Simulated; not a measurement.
Al3Pt2: a run of the program with trial settings.

```yaml
crystal:
  lattice:
    - [4.2071400339, 0.0, 0.0]
    - [-2.103570017, 3.6434901467, 0.0]
    - [0.0, 0.0, 5.18896172]
  atoms:
    - { symbol: Al, position: [0.0, 0.0, 0.0] }
    - { symbol: Al, position: [0.3333333333, 0.6666666667, 0.64683023] }
    - { symbol: Al, position: [0.6666666667, 0.3333333333, 0.35316977] }
    - { symbol: Pt, position: [0.3333333333, 0.6666666667, 0.1661255] }
    - { symbol: Pt, position: [0.6666666667, 0.3333333333, 0.8338745] }
basis:
  ecutwfc: 420
kpoints:
  mp_grid: { grid: [6, 6, 4] }
hamiltonian:
  xc: pbe
  dispersion: d3bjatm
scf:
  occupations: { method: fermi_dirac }
  max_iter: 60
output:
  forces: true
  stress: true
  eigenvalues: true
```

Command:

```bash
dft run input.yaml --threads 1 --pin off --max-ram 1331MiB --backend cpu --events-out ev --progress --plain --runs-dir out
```

From the log (HF is the Harris–Foulkes energy, dr2 the density residual in eV):

```text
Pseudopotential: Al, paw, valence charge 3, recommended cutoff 420 eV (normal)
Pseudopotential: Pt, paw, valence charge 18, recommended cutoff 420 eV (normal)
Crystal: 5 atoms, lattice volume = 79.540 Å³
Basis set: ecut = 420 eV, 1535 PW (Γ), exchange–correlation on 60×60×72 points (8 copies of the dense FFT grid, shifted against one another)
Bands: 28, of which v1, the nominal top of the filled ones, is band 23 counted from 1 (22 counted from 0)
Symmetry: 12 space group operations
Space group: P-3m1 (ITA 164), of the structure as read, at distance tolerance 4.3e-5 Å
k-points: 24 of 144
Initial density: superposition of atomic densities, corrected by the library's trained network
SCF iter   1: HF=-26665.676605 eV  Δρ=4.40e-3  dr2=1.96e-2
SCF iter   2: HF=-26665.674358 eV  Δρ=1.64e-3  dr2=1.66e-3
SCF iter   3: HF=-26665.674446 eV  Δρ=7.63e-4  dr2=4.43e-4
SCF iter   4: HF=-26665.674445 eV  Δρ=9.68e-5  dr2=6.98e-6
SCF iter   5: HF=-26665.674427 eV  Δρ=2.54e-5  dr2=7.27e-7
SCF iter   6: F=-26665.674427 eV  HF=-26665.674427 eV  Δρ=5.68e-6  dr2=3.58e-8
SCF 1 converged in 6 iterations: F = -26665.674427 eV  dr2 = 3.58e-8
SCF converged after 6 iterations
Free energy (F): -26665.674427 eV
E sigma→0 (E₀):  -26665.659297 eV
Entropy (-TS):   -0.030261 eV (-6.052 meV/atom)
Fermi energy:    13.988180 eV
--- Forces (eV/Å), atoms counted from 1 ---
  atom   1  Al     0.00000000     0.00000000     0.00000000
  atom   2  Al     0.00000000    -0.00000000    -0.05664880
  atom   3  Al    -0.00000000     0.00000000     0.05664880
  atom   4  Pt    -0.00000000     0.00000000     0.09095032
  atom   5  Pt     0.00000000    -0.00000000    -0.09095032
--- Stress (GPa, compression-positive) ---
       -0.067383       0.000000      -0.000000
        0.000000      -0.067383       0.000000
       -0.000000       0.000000      -0.514853
  P = ⅓ Tr σ = -0.2165 GPa (-2.165 kbar)
```

The inputs are trials, many of them unsound on purpose. Their numbers show the effect of the settings and aren't properties of the material.

Wall-clock times with 5 atoms in the input: PBE single point, 9.6 s; PBE+D3(BJ)+ATM single point, 9.8 s. They ran on one thread (processor not recorded). Each time covers all that its run computed. The program was a development build.
